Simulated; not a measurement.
# AlP under changes of volume

One of the cells (20.246 Å³/atom); the others are scaled copies at fixed shape and fractional positions:

```
CELL_PARAMETERS angstrom
0.00000 2.72550 2.72550
2.72550 0.00000 2.72550
2.72550 2.72550 0.00000
ATOMIC_POSITIONS crystal
P 0.75000 0.75000 0.75000
Al 0.00000 0.00000 0.00000
```

```yaml
Program: an electronic-structure code
Functional: LDA
Potentials_or_basis: built-in PAW
Cutoff: "420 eV (not typed: the program's choice for these potentials)"
k_mesh: 8 × 8 × 8
Occupations: fermi-dirac, width 0.05 eV
Spin: no spin polarisation
```

```csv
volume (Å³/atom),energy over the lowest point (meV/atom),pressure (GPa),gap on the mesh (eV)
19.031,15.62,5.3,1.31
19.436,5.20,3.0,1.36
19.841,0.17,1.0,1.40
20.246,0.00,-0.8,1.44
20.651,4.22,-2.5,1.47
21.056,?,?,?
21.461,24.11,-5.3,1.54
```

Q: What does the run at 21.056 Å³/atom give?

A: Energy over the lowest point 12.39 meV/atom; pressure -4.0 GPa; gap on the mesh 1.51 eV.

Worked out: A Birch-Murnaghan fit of order 3 (a polynomial in V^(-2/3)) to the other rows has its minimum at 20.06 Å³/atom with B0 = V·E''(V) = 90 GPa and B' = 4.1. It gives 12.38 meV/atom at 21.056 Å³/atom, against the run's 12.39, and -dE/dV = -4.0 GPa, against -4.0. A straight line through the other rows of the gap, of slope 1.89 eV per unit of ln V, gives 1.51 eV, against the run's 1.51.

Energies are extrapolated to zero smearing.

Caveats: the PAW data sets come from PBE, with cores solved anew for the run's functional, which leaves a small shift of forces and pressure.

A mesh can miss the band edges.

Cost: 7 timed runs behind this (LDA single point; inputs of 2 atoms) took 0.84 to 1.2 s of wall time each (median 0.89 s), on one thread of Intel Xeon at 2.3 GHz. Launch command: `dft run input.yaml --threads 1 --pin off --max-ram 3584MiB --backend cpu --events-out ev --progress --plain --runs-dir out`. The hosts were shared, so the times are rough. The program was a development build.
